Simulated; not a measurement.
# TaN: largest V_zz against volume scale

Periodic Kohn-Sham DFT of a crystal at fixed atoms, scaled to volume_scale times the given cell; pressure positive in compression, energy less spherical unpolarised free atoms, largest_vzz the field gradient of largest size among the nuclei. The results are calculated, by an electronic-structure code.

The cell before it is scaled or strained (space group P6_3/mmc, No. 194):
```
TaN
1.0
      3.0480     0.0000     0.0000
     -1.5240     2.6396     0.0000
      0.0000     0.0000     4.9180
Ta N
2 2
Direct
  0.00000 0.00000 0.00000
  0.00000 0.00000 0.50000
  0.33333 0.66667 0.25000
  0.66667 0.33333 0.75000
```

Settings of every row: method all-electron PAW; functional PBEsol; relativity scalar; k mesh 9x9x5; filling fermi-dirac; smearing width 0.01 eV; nucleus gaussian.

Atom start moment: 0 on all atoms.

Limits: all rows lie far from zero pressure; field gradient without spin-orbit coupling on heavy atoms; no gap: field gradients move with the k mesh; no spin-orbit coupling on heavy atoms.

| row | volume scale | V (Å³/atom) | largest V_zz (1e21 V/m^2) | pressure (GPa) |
| --- | --- | --- | --- | --- |
| 1 | 0.94 | 9.298 | -18.657 | 83.509 |
| 2 | 0.96 | 9.496 | -19.223 | 70.485 |
| 3 | 0.98 | 9.694 | -19.756 | 58.684 |
| 4 | 0.99 | 9.793 | -20.006 | 53.198 |
| 5 | 1 | 9.892 | -20.241 | 47.967 |
| 6 | 1.01 | 9.991 | ? | ? |
| 7 | 1.02 | 10.09 | -20.683 | 38.219 |
| 8 | 1.04 | 10.288 | -21.082 | 29.351 |
| 9 | 1.06 | 10.485 | -21.444 | 21.289 |

Question: what largest V_zz should row 6 give?

Worked fit of largest V_zz. Take t = volume scale − 1. The shown rows have t = -0.06, -0.04, -0.02, -0.01, 0, 0.02, 0.04, 0.06. Least squares give largest V_zz = −20.2406 − 23.222 × t + 53.18 × t² 1e21 V/m^2; a straight line predicts inner rows, each left out in turn, worse (root mean square 0.062 against 0.003 1e21 V/m^2). The rows lie off it by -0.001, 0.004, -0.001, -0.003, 0.000, 0.001, 0.002, -0.002. The withheld row has t = 0.01, so the fit gives −20.2406 − 23.222 × (0.01) + 53.18 × (0.01)² = -20.468 1e21 V/m^2.

The calculation gave -20.47 1e21 V/m^2. The fit lies 0.002 1e21 V/m^2 (0.072 % of the column's range) above it; its largest miss of a shown row is 0.004 1e21 V/m^2.

The other values of row 6: pressure 42.978 GPa.

Timing: 9 timed runs behind this (inputs of 4 atoms) took 16 to 36 s of wall time each (median 16 s), on one thread of Intel Xeon Platinum 8488C (Sapphire Rapids). Launch command: `dft run input.yaml --threads 1 --pin off --max-ram 6144MiB --backend cpu --events-out ev --progress --plain --runs-dir out`. The hosts were shared, so the times are rough. The program was a development build.
